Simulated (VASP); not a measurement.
Here is a VASP 6.6.1 calculation.

The input INCAR:

```
ALGO = Normal ; EDIFF = 1E-7
ENCUT = 520 ; GGA = PE
ISIF = 2 ; ISMEAR = -1
LASPH = T ; LCHARG = T
LELF = T ; LREAL = F
LVHAR = T ; LWAVE = F
NBANDS = 16 ; NELM = 60
PREC = Accurate ; SIGMA = 0.04
```

Contents of KPOINTS:

```
k-points
0
Gamma
  4 4 3
```

File POSCAR:

```
TiS
1.0
    3.2671707815      0.0000000000      0.0000000000
   -1.6335853908      2.8294528953      0.0000000000
    0.0000000000      0.0000000000      3.2170621100
Ti S
1 1
Direct
    0.6666666667      0.3333333333      0.0000000000
    0.0000000000      0.0000000000      0.5000000000
```

Potentials or basis: VASP PAW PBE potentials, release 64 (Ti_sv, S).

Launch:

```console
$ cat potpaw_PBE.64/Ti_sv/POTCAR potpaw_PBE.64/S/POTCAR > POTCAR
$ mpirun -np 1 vasp_std > vasp.out
```

Problem. Predict the pressure.

Solution. 0.9 GPa.

Problem. Estimate the band gap on the k mesh.

Solution. None (metal or under the smearing width).

Stress tensor (GPa, compression positive):
```
 2.18  0.00  0.00
 0.00  2.18  0.00
 0.00  0.00 -1.53
```

Caveat: the k mesh is coarse (spacing up to 0.65 Å⁻¹), so the values aren't converged.

Time and hardware: the PBE single point behind this (2 atoms in its input) took 3.8 s on one MPI rank of Intel Xeon Platinum 8488C (Sapphire Rapids). The host was shared with other jobs, which can slow a run.
